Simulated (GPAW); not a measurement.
Wanted: an ASE script for a GPAW 26.7.0 run.

| Property | Result |
| --- | --- |
| Task | equation of state |
| Functional | LDA |
| Potentials or basis | the program's PAW data sets (release 1.2.1) made for this functional |
| Cutoff | 800 eV |
| Basis | pw |
| k mesh | 8 × 8 × 8 |
| Occupations | fermi-dirac, width 0.05 eV |
| Spin | no spin polarisation |
| Maxiter | 150 |
| Eos scales | [0.94, 0.96, 0.98, 1.0, 1.02, 1.04, 1.06] |

LiBr:

```xyz
2
Lattice="0.0000 2.7506 2.7506 2.7506 0.0000 2.7506 2.7506 2.7506 0.0000" Properties=species:S:1:pos:R:3 pbc="T T T"
Br    2.7506    2.7506    2.7506
Li    0.0000    0.0000    0.0000
```

These files were run (other wordings do the same):

run.py

```python
from ase import Atoms
from ase.eos import EquationOfState
from ase.io import Trajectory
from ase.units import GPa
from gpaw import GPAW, PW

atoms = Atoms(['Br', 'Li'],
              cell=[[0.0, 2.75065, 2.75065],
                    [2.75065, 0.0, 2.75065],
                    [2.75065, 2.75065, 0.0]],
              scaled_positions=[[0.5, 0.5, 0.5],
                                [0.0, 0.0, 0.0]],
              pbc=True)

traj = Trajectory('eos.traj', 'w')
volumes, energies = [], []
for x in [0.94, 0.96, 0.98, 1.0, 1.02, 1.04, 1.06]:
    a = atoms.copy()
    a.set_cell(atoms.cell * x**(1 / 3), scale_atoms=True)
    calc = GPAW(mode=PW(800),
                xc='LDA',
                kpts={'size': (8, 8, 8), 'gamma': True},
                occupations={'name': 'fermi-dirac', 'width': 0.05},
                nbands=11,
                convergence={'density': 1e-05, 'energy': 1e-05},
                maxiter=150,
                txt=f'eos-{x:.2f}.txt')
    a.calc = calc
    energies.append(a.get_potential_energy(force_consistent=True))
    volumes.append(a.get_volume())
    p = -a.get_stress()[:3].mean() / GPa
    calc.write(f'eos-{x:.2f}.gpw')
    traj.write(a)
    print(f'{x:.2f} {volumes[-1]:10.4f} A^3 {energies[-1]:14.6f} eV {p:9.3f} GPa', flush=True)

v0, e0, B = EquationOfState(volumes, energies, eos='birchmurnaghan').fit()
print(f'V0 = {v0:.4f} A^3, E0 = {e0:.6f} eV, B0 = {B / GPa:.2f} GPa')
```

Potentials or basis: the program's PAW data sets (release 1.2.1) made for this functional, pw.

The run is started by

```console
$ OMP_NUM_THREADS=1 python run.py
```

It gave:

- Equilibrium volume: 18.95 Å³/atom (rough: see the caveat)
- Bulk modulus: 33 GPa (rough)

Caveat: the minimum lies near or beyond the end of the volumes run.

Wall time 64 s on 1 thread of Arm Neoverse V2 (shared host), peak memory 0.21 GiB.
